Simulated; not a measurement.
## Generalised stacking fault in Ge

Computed with DFT PBEsol, scalar-relativistic, plane waves, PAW. The runs took a 420 eV cutoff, a Γ-centred 22×16×4 mesh and Gaussian smearing (0.15 eV). No spin polarisation. Energies are free energies at this smearing, counted from the undisturbed cell; pressure is positive in compression.

Reference structure (relaxed at this level; this form isn't the usual structure):

```yaml
crystal:
  lattice:
    - [0.00000, 0.00000, -2.79360]
    - [-2.56376, -2.56211, -1.39680]
    - [-10.25505, 10.24845, 0.00000]
  atoms:
    - { symbol: Ge, position: [0.25035, 0.75000, 0.93750] }
    - { symbol: Ge, position: [0.75035, 0.75000, 0.68750] }
    - { symbol: Ge, position: [0.25035, 0.75000, 0.43750] }
    - { symbol: Ge, position: [0.75035, 0.75000, 0.18750] }
    - { symbol: Ge, position: [0.74965, 0.25000, 0.31250] }
    - { symbol: Ge, position: [0.24965, 0.25000, 0.06250] }
    - { symbol: Ge, position: [0.74965, 0.25000, 0.81250] }
    - { symbol: Ge, position: [0.24965, 0.25000, 0.56250] }
```

The cut lies on the cell's a–b face, a (-1 1 0) plane (indices in the standard cell, whose axes needn't be the Cartesian ones shown) of area 10.13 Å², between layers 1.81 Å apart. Vector c is tilted by f times 0·a + 1·b (length 3.884 Å) with the atoms' Cartesian places fixed: one unrelaxed fault a cell. The cell is metallic on the mesh throughout.

Q: Over the sampled range (0.0000 to 0.6667), is the undisturbed cell the lowest point?

A: Yes, every other sampled point lies higher.

The scan:

| f | γ (mJ/m²) |
| --- | --- |
| 0.0000 | 0 |
| 0.1667 | 927 |
| 0.3333 | 3912 |
| 0.5000 | 6263 |
| 0.6667 | 3910 |

Cost: 5 runs of about 29 core-minutes in all, on Arm Neoverse V2 (shared hosts).